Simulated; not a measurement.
Set up this calculation, as the native input.

```yaml
Task: single point
Functional: PBE
Potentials_or_basis: built-in PAW
Cutoff: "420 eV (not typed: the program's choice for these potentials)"
k_mesh: 9 × 9 × 7
Occupations: gaussian, width 0.013 eV
Spin: no spin polarisation
```

NbRh:

```
Rh Nb
1.0
     2.84200    0.00000    0.00000
     0.00000    2.84200    0.00000
     0.00000    0.00000    3.80900
Rh Nb
1 1
Direct
  0.50000 0.50000 0.50000
  0.00000 0.00000 0.00000
```

The input as run:

input.yaml

```yaml
crystal:
  lattice:
    - [2.842, 0.0, 0.0]
    - [0.0, 2.842, 0.0]
    - [0.0, 0.0, 3.809]
  atoms:
    - { symbol: Rh, position: [0.5, 0.5, 0.5] }
    - { symbol: Nb, position: [0.0, 0.0, 0.0] }
hamiltonian:
  xc: pbe
  pseudopotentials: { kind: paw }
kpoints:
  mp_grid: { grid: [9, 9, 7] }
scf:
  occupations: { method: gaussian, width: 0.013 }
output:
  forces: true
  stress: true
  eigenvalues: true
```

Potentials or basis: built-in PAW.

Run with:

```console
$ dft run input.yaml --threads 2 --pin off --max-ram 5632MiB --backend cpu --events-out ev --progress --plain --runs-dir out
```

It gave:

```yaml
Pressure: 7.2 GPa
```

Wall time 0.8 s on 2 threads of Arm Neoverse V2, with other jobs on the host, peak memory 0.31 GiB.
